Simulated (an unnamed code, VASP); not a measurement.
# Ni: VASP and the unnamed code over several settings

```xyz
1
Lattice="0.0000 1.7376 1.7376 1.7376 0.0000 1.7376 1.7376 1.7376 0.0000" Properties=species:S:1:pos:R:3 pbc="T T T"
Ni    0.0000    0.0000    0.0000
```

Single points on this cell with VASP 6.6.1 and the unnamed code. Each row is one pair of runs. Alike in all rows: spin: collinear, ferromagnetic start; k mesh: 13 × 13 × 13; the unnamed code's potentials, cutoff: unnamed-code PAW, 420 eV.

| level | smearing | VASP's potentials, cutoff | gap on the k mesh at the Fermi level (eV), VASP | gap on the k mesh at the Fermi level (eV), the unnamed code | pressure (GPa), VASP | pressure (GPa), the unnamed code | net moment per atom (μB), VASP | net moment per atom (μB), the unnamed code |
| --- | --- | --- | --- | --- | --- | --- | --- | --- |
| RPBE | gaussian, width 0.02 eV | VASP PAW PBE potentials, release 64 (Ni_GW), 550 eV | none | none | 12.6 | 13.9 | 0.64 | 0.64 |
| RPBE | gaussian, width 0.05 eV | VASP PAW PBE potentials, release 64 (Ni), 520 eV | none | none | 13.9 | 13.8 | 0.62 | 0.64 |
| LDA | gaussian, width 0.02 eV | VASP PAW LDA potentials, release 54 (Ni), 520 eV | none | none | -10.3 | -10.4 | 0.61 | 0.62 |

Pressure (GPa): the two programs differ by at most 1.28; net moment per atom (μB): the two programs differ by at most 0.011.

A gap of «none» marks a metal or a gap that the smearing closes.

Caveats: the PAW data sets were made with another functional, which shifts forces and pressure a little (VASP); the PAW data sets come from PBE, with cores solved anew for the run's functional, which leaves a small shift of forces and pressure (unnamed code).

Wall times: LDA single point in the unnamed code, 1.7 s on 2 threads; RPBE single point in the unnamed code (2 runs), 1.8 s each on 2 threads. They ran on various AMD EPYC, Arm Neoverse and Intel Xeon processors. The times give a sense of scale, and aren't a controlled comparison. The hosts were shared, and the unnamed code was a development build.
